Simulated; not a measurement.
# SrAlGeH: relaxation of cell and atoms with r2SCAN

Crystal: SrAlGeH.

```xyz
4
Lattice="4.2658 0.0000 0.0000 -2.1329 3.6943 0.0000 0.0000 0.0000 4.9673" Properties=species:S:1:pos:R:3 pbc="T T T"
Sr    0.0000    2.4629    0.0229
Ge    2.1329    1.2314    2.7881
Al    0.0000    0.0000    2.2753
H     0.0000    0.0000    0.5228
```

The cell comes from a database or a generator and needn't be the stable form of this composition.

```json
{
  "Program": "unnamed code",
  "Task": "relaxation of cell and atoms",
  "Functional": "r2SCAN",
  "Potentials or basis": "built-in PAW",
  "Cutoff": "500 eV (not typed: the program's choice for these potentials)",
  "k mesh": "7 × 7 × 6",
  "Occupations": "fermi-dirac, width 0.05 eV",
  "Spin": "no spin polarisation",
  "Target pressure": "30 GPa",
  "Target pressure (GPa)": "30"
}
```

```json
{"Relaxed volume": "13.70 Å³/atom", "Relaxed cell": "a = 4.042 Å, b = 4.042 Å, c = 3.873 Å, α = 90.00°, β = 90.00°, γ = 120.00°", "Space group after relaxing (to 0.05 Å)": "P-6m2 (No. 187)", "Energy change on relaxing (the enthalpy is what falls)": "+416.7 meV/atom", "Ionic steps": "10", "Pressure after relaxing": "30.0 GPa", "Band gap on the k mesh": "0.69 eV, indirect (least direct gap 0.80 eV)"}
```

The path:
```tsv
step	energy change (eV)	largest force (eV/Å)	volume (Å³)
1	0.0000	0.1524	78.28
2	0.2490	0.1218	67.98
3	0.9783	0.3909	60.26
4	1.4313	0.4408	56.82
5	1.4467	0.0669	56.15
6	1.8371	0.1432	53.98
7	1.6371	0.0874	54.96
8	1.6632	0.0086	54.80
9	1.6646	0.0009	54.79
10	1.6669	0.0009	54.79
```

Final structure:
```
CELL_PARAMETERS angstrom
4.04185 0.00000 0.00000
-2.02093 3.50035 0.00000
0.00000 0.00000 3.87294
ATOMIC_POSITIONS crystal
Sr 0.33333 0.66667 0.03227
Ge 0.66667 0.33333 0.53239
Al 0.00000 0.00000 0.53214
H 0.00000 0.00000 0.03240
```

Levels at points of the mesh, in eV from the valence-band top:
```tsv
k point	band 11	band 12	band 13	band 14	band 15	band 16	band 17	band 18
(0.00, 0.00, 0.00)	-5.07	-2.41	-2.41	-0.83	0.77	2.98	2.98	5.26
(0.00, 0.00, -0.50)	-7.75	-1.45	-1.45	0.00	0.80	0.80	2.12	2.12
```

Run time: 89 s on 2 threads of Arm Neoverse V1, on a shared host, peak memory 0.59 GiB.

Caveat: the volume moved by over 15 %; odd divisions of the mesh miss points on the zone boundary, where band edges often lie, so the gap on the mesh can be too wide; the plane-wave basis is chosen anew once the cell has moved, so the energies of steps on either side of that aren't comparable; the PAW data sets come from PBE, with cores solved anew for the run's functional, which leaves a small shift of forces and pressure. A k mesh can miss the band edges.
